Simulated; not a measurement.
Levels at Γ against strain in BaF2

```yaml
crystal:
  lattice:
    - [0.00000, 3.10005, 3.10005]
    - [3.10005, 0.00000, 3.10005]
    - [3.10005, 3.10005, 0.00000]
  atoms:
    - { symbol: Ba, position: [0.00000, 0.00000, 0.00000] }
    - { symbol: F, position: [0.25000, 0.25000, 0.25000] }
    - { symbol: F, position: [0.75000, 0.75000, 0.75000] }
```

Atom numbers follow the list: Ba1, F2, F3.

The cell comes from COD entry 9009004, which wasn't checked; take it as a given geometry.

Spin–orbit coupling is left out, though it moves levels of the heavy atoms by tenths of an eV or more.

Method: DFT, LDA, all-electron LAPW, scalar-relativistic.

Numerical set-up: a Γ-centred 8×8×8 k mesh, Fermi–Dirac smearing of 0.01 eV, basis error target 1 meV/atom, no spin polarisation.

The strain is applied along the Cartesian axes of the cell as listed (the other components stay zero). Fractional coordinates are held (clamped ions).

The valence-band top of this crystal doesn't lie at Γ but 0.11 eV above the top filled level there.

Only quantities that a quadratic follows smoothly over the whole series are listed; rougher ones are left out.

```csv
εxx = εyy,"direct gap at Γ, from the mean of the top three filled levels (eV)",singlet less doublet of the top filled triplet at Γ (eV)
-0.0200,6.740,-0.059
0.0000,6.550,0.000
0.0100,6.454,0.031
0.0200,6.357,0.062
```

Problem. Fit the series and give the slopes at zero strain.

Solution. Least-squares fits y = p0 + p1 x + p2 x² to the rows give direct gap at Γ, from the mean of the top three filled levels (eV): p1 = -9.57, p2 = -3.9; singlet less doublet of the top filled triplet at Γ (eV): p1 = 3.03, p2 = 3.4. Without spin–orbit coupling the singlet lies 3b(εzz − εxx) above the doublet in the usual convention, so the shear deformation potential is b = -1.01 eV.

Problem. One run, at εxx = εyy = -0.0100, is withheld. Predict its row.

Solution. The fits give 6.645, -0.030; the run gave 6.645, -0.030.

Run times: 5 timed runs behind this (inputs of 3 atoms) took 18 to 26 s of wall time each (median 18 s), on one thread of Arm Neoverse V1 or Arm Neoverse V2. Launch command: `dft run input.yaml --threads 1 --pin off --max-ram 4096MiB --backend cpu --events-out ev --progress --plain --runs-dir out`. The hosts were shared, so the times are rough. The program was a development build.
